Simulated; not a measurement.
A first try at a comparison of functionals at one structure of Al, space group Fm-3m, using the program through its Python package.

`al_xc.py`
```python
"""One structure of Al under several functionals."""

import dft as az
import numpy as np

vectors = np.array([
    [0.0, 2.02481, 2.02481],
    [2.02481, 0.0, 2.02481],
    [2.02481, 2.02481, 0.0],
])
system = az.Lattice.of(vectors).atom("Al", (0.0, 0.0, 0.0))

job = (
    system
    .basis(550)
    .kpoints(10, 10, 10)
    .occupations("fermi_dirac", width=0.1)
    .band_table()
)

rows = []
for value in ["revpbe", "blyp", "pbesol", "pbe"]:
    rep = job.functional(value).run(threads=1, backend="cpu").report
    rows.append((value, rep["free_energy_ev"] / len(rep["lattice"]["sites"]), rep["n_iterations"], rep["gap_by_band_count_ev"], rep["n_kpoints"]))

print("  functional   F/atom (eV)    iterations  gap by band count (eV)      k-points")
for row in rows:
    print(f"{str(row[0]):>12s}  {row[1]:12.5f}  {row[2]:12d}  {row[3]:22.3f}  {row[4]:12d}")
```

```console
$ python al_xc.py
Traceback (most recent call last):
  File "al_xc.py", line 15, in <module>
    .basis(550)
     ^^^^^
AttributeError: 'Crystal' object has no attribute 'basis'
$ echo $?
1
```

What is wrong, and how is it mended?

The fault: settings are called on the crystal, without .calculation(). Mended:

```diff
--- before
+++ after
@@ -13,3 +13,3 @@
 job = (
-    system
+    system.calculation()
     .basis(550)
```

With that change:

Output of `python al_xc.py`:
```text
  functional   F/atom (eV)    iterations  gap by band count (eV)      k-points
      revpbe    -539.61442             6                 -16.862            47
        blyp    -540.48613             6                 -16.854            47
      pbesol    -524.53831             6                 -16.847            47
         pbe    -537.49500             6                 -16.859            47
```

What to keep in mind:
- BLYP can be off by several per cent in the lattices of metals, and by several GPa in the pressure at a fixed cell.
- For a metal this k-point mesh is coarse: on a finer one energies can move by several to tens of meV an atom and pressures by half a GPa or more, differences at one mesh by less.
- A gap by band count of zero or less means overlapping bands, a metal, and at an odd count of electrons it is no gap at all.
- Levels are Kohn-Sham eigenvalues on this mesh.
- Total energies of different functionals can't be compared; pressures, moments and gaps at this one structure can.

(Lines on the test bed's own set-up are left out of the output.)

Timing: 6 timed runs behind this (1 unconverged or failed) lasted 0.43 to 3 s of wall time each (median 0.5 s), on one thread (processor not recorded). The program was a development build.
